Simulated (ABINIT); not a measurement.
The system is HfS2.

```
Hf S
1.0
     3.63966    0.00000    0.00000
    -1.81983    3.15204    0.00000
     0.00000    0.00000    6.05556
Hf S
1 2
Cartesian
  0.0000 0.0000 0.0000
  0.0000 2.1014 1.4294
  1.8198 1.0507 4.6262
```

The cell is a database's computed one.

Program: ABINIT 10.8.3 (patched build). Alike in all runs: no spin polarisation; cell as given.

Question: Order these runs on this cell by their band gap on the k mesh, lowest first.
A. level r2SCAN; potentials or basis PseudoDojo NC SR PBE v0.5 standard; k mesh 8 × 8 × 5; cutoff (eV) 952; smearing fermi-dirac 0.05 eV
B. level LDA-VWN; potentials or basis PseudoDojo NC SR LDA v0.4.1 standard; k mesh 8 × 8 × 5; cutoff (eV) 789; smearing fermi-dirac 0.05 eV
C. level HSE06; potentials or basis SPMS NC PBE v1.0; k mesh 6 × 6 × 4; cutoff (eV) 490; smearing fixed; most SCF steps 60

Answer: B (1.07 eV), A (1.51 eV), C (2.10 eV).

Caveats: spin-orbit coupling is left out, which moves the levels of the heavy elements; Libxc's HSE differs a little from that of other programs (some runs); a meta-GGA on potentials with a model core is unreliable (some runs).

A k mesh can miss the band edges.

Runs at the PBE level aren't shown here.

Wall-clock times with 3 atoms in the input: LDA-VWN band structure, 3.7 min on one thread of Arm Neoverse V2; r2SCAN band structure, 29 min on one thread of Arm Neoverse V2; HSE06 single point, 44 min on 8 MPI ranks of Arm Neoverse V1. This isn't a like-for-like benchmark. The hosts were shared with other jobs, which can slow a run.
